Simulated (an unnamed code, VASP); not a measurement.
# One calculation of ZrS, two programs

File INCAR:

```
SYSTEM = ZrS
PREC = Accurate
ENCUT = 520
EDIFF = 1E-6
ISMEAR = 0
SIGMA = 0.1
LREAL = .False.
LASPH = .True.
NELM = 100
ALGO = Normal
ISIF = 2
LWAVE = .False.
LCHARG = .True.
GGA = PS
LELF = .True.
LVHAR = .True.
NBANDS = 16
```

File KPOINTS:

```
regular mesh
0
Gamma
  12 12 12
  0 0 0
```

File POSCAR:

```
ZrS
1.0
    3.7010904525      0.0000000000      0.0000000000
   -1.8505452262      3.2052383535      0.0000000000
    1.8505452262      1.0684127845      2.9292447858
Zr S
1 1
Direct
    0.0000000000      0.0000000000      0.0000000000
    0.0000000000      0.5000000000      0.5000000000
```

Input for the unnamed code:

```yaml
crystal:
  lattice:
    - [3.7010904525, 0.0, 0.0]
    - [-1.8505452262, 3.2052383535, 0.0]
    - [1.8505452262, 1.0684127845, 2.9292447858]
  atoms:
    - { symbol: Zr, position: [0.0, 0.0, 0.0] }
    - { symbol: S, position: [0.0, 0.5, 0.5] }
basis:
  ecutwfc: 420
kpoints:
  mp_grid: { grid: [12, 12, 12] }
hamiltonian:
  xc: pbesol
scf:
  occupations: { method: gaussian, width: 0.1 }
output:
  forces: true
  stress: true
  eigenvalues: true
```

Change from the starting cell: band edges of the strained film's bulk.

Alike in both runs: task single point; functional PBEsol; k mesh 12 × 12 × 12; occupations gaussian, width 0.1 eV; no spin polarisation.

```csv
,VASP,unnamed code
version,VASP 6.6.1,unnamed code
potentials or method,"VASP PAW PBE potentials, release 64 (Zr_sv, S)","scalar-relativistic, plane waves, PAW"
plane-wave cutoff (eV),520,420
valence electrons in the cell,18,18
```

The unnamed code gave:

- gap on the k mesh at the Fermi level (eV): none
- pressure (GPa): -1.2
- largest component of the traceless stress (GPa): 1.24

Question: What did VASP give for the same quantities?

Answer: gap on the k mesh at the Fermi level (eV): none; pressure (GPa): -1.0; largest component of the traceless stress (GPa): 1.22.

A gap of «none» marks a metal or a gap that the smearing closes. The functional is the same, so the differences come from potentials, cutoffs and numerics.

Caveats: the PAW data sets were made with another functional, which shifts forces and pressure a little (VASP).
